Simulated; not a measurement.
# La₂MgTiO₆: Electric field gradients

The cell is a Materials Project structure (computed, not necessarily an observed phase).

Space group P2_1/c (No. 14); a = 5.5845, b = 5.6593, c = 9.6866 Å, β = 125.11°.

```
site  Wyckoff  site symmetry       x       y       z
  La       4e              1  0.2578  0.4607  0.7493
  Mg       2c             -1  0.0000  0.5000  0.0000
  Ti       2b             -1  0.5000  0.0000  0.0000
  O9       4e              1  0.8260  0.5225  0.7426
 O13       4e              1  0.3429  0.2826  0.0458
 O17       4e              1  0.7381  0.2034  0.9569
```

One atom of each set is listed.

Level of theory: DFT, r2SCAN, plane waves and PAW, scalar-relativistic, 500 eV cutoff, Γ-centred 5×4×3 k-points, Fermi–Dirac smearing 0.02 eV.

C_Q = eQV_zz/h, which is 24.18 MHz for Q = 1 b and V_zz = 10²¹ V/m²; η = (V_xx − V_yy)/V_zz. ν_Q = 3|C_Q|/[2I(2I − 1)].

139La: I = 7/2, Q = 206.0 mb; ²⁵Mg: I = 5/2, Q = 199.4 mb; 47Ti: I = 5/2, Q = 302.0 mb; O-17: I = 5/2, Q = -25.58 mb. Nuclear quadrupole moments: year-2017 set (Pyykkö).

Task: What field gradients does the calculation give at each kind of site?

Result: 

| site | atoms | first shell | C_Q (MHz) | η | ν_Q (MHz) |
| --- | --- | --- | --- | --- | --- |
| La | 4 | 8 O at 2.40–2.81 Å; also 2 O at 3.22–3.23 Å | -56.4 | 0.28 | 4.03 |
| Mg | 2 | 6 O at 2.10 Å | 0.670 | 0.67 | 0.101 |
| Ti | 2 | 6 O at 1.98–1.99 Å | -5.62 | 0.79 | 0.842 |
| O9 | 4 | 1 Ti at 1.98 Å, 1 Mg at 2.10 Å, 2 La at 2.40–2.53 Å; also 2 La at 3.22–3.23 Å | 0.618 | 0.36 | 0.093 |
| O13 | 4 | 1 Ti at 1.99 Å, 1 Mg at 2.10 Å, 1 La at 2.44 Å; also 2 La at 2.66–2.81 Å | 0.948 | 0.35 | 0.142 |
| O17 | 4 | 1 Ti at 1.98 Å, 1 Mg at 2.10 Å, 1 La at 2.44 Å; also 2 La at 2.67–2.80 Å | 0.797 | 0.67 | 0.120 |

Without spin–orbit coupling (the program notes it for La) the gradients can shift by some per cent, and by up to a factor of two, as the program warns.

Time and hardware: the run behind this (20 atoms in its input) took 2.5 min of wall time on one thread of Arm Neoverse V1. Command: `dft run input.yaml --threads 1 --pin off --max-ram 2560MiB --backend cpu --events-out ev --progress --plain --runs-dir out`. The host was shared, so the time is rough. The program was a development build.
